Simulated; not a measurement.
## Bands of BaAu2

```
CELL_PARAMETERS angstrom
4.86043 0.00000 0.00000
-2.43021 4.20926 0.00000
0.00000 0.00000 4.21406
ATOMIC_POSITIONS crystal
Ba 0.00000 0.00000 0.00000
Au 0.66667 0.33333 0.50000
Au 0.33333 0.66667 0.50000
```

Atom numbers follow the list: Ba1, Au2, Au3.

Structure from Materials Project entry mp-30363 (possibly hypothetical), not relaxed further.

Spin–orbit coupling is left out, though it moves levels of the heavy atoms by tenths of an eV or more.

Theory: DFT, LDA, all-electron LAPW, scalar-relativistic.

Sampling and basis: a Γ-centred 8×8×8 k mesh, Fermi–Dirac smearing of 0.05 eV, basis error target 1 meV/atom, no spin polarisation.

Points in fractions of the reciprocal vectors of this cell: Γ (0, 0, 0), M (0.5, 0, 0), K (0.333, 0.333, 0), A (0, 0, 0.5), L (0.5, 0, 0.5), H (0.333, 0.333, 0.5). The path joins them by straight lines in the order Γ–M–K–Γ–A–L–H–A–L; legs that retrace an earlier one aren't tabulated. Energies are in eV from the Fermi level.

Task: List the levels at H between -14 and 7 eV.

Result: -13.45, -13.20 (×2), -5.30, -5.15 (×2), -4.90, -3.95 (×2), -3.36 (×2), -3.07, -2.82 (×2), -2.23, 0.80 (×2), 1.31, 4.88, 5.50 (×2), 6.55 (×2), 6.70.

Task: List the levels at M between -14 and 7 eV.

Result: -13.38, -13.16, -12.99, -5.46, -5.14, -5.00, -4.68, -4.19, -4.15, -4.07, -3.65, -3.33, -3.11, -2.90, -1.92, 1.72, 1.82, 2.41, 4.32 (×2), 4.96, 5.89, 6.28, 6.60, 6.69.

Task: List the levels at K between -14 and 7 eV.

Result: -13.29 (×2), -12.99, -5.50, -5.13 (×2), -4.51, -4.13 (×2), -4.06 (×2), -3.01, -2.25 (×2), -2.24, -1.04, 2.90, 3.35 (×2), 4.14 (×2), 6.79 (×2).

Task: What is the band gap?

Result: none: bands cross the Fermi level, a metal.

The run behind this (3 atoms in its input) took 94 s (wall time) on one thread (processor not recorded). The program was a development build.
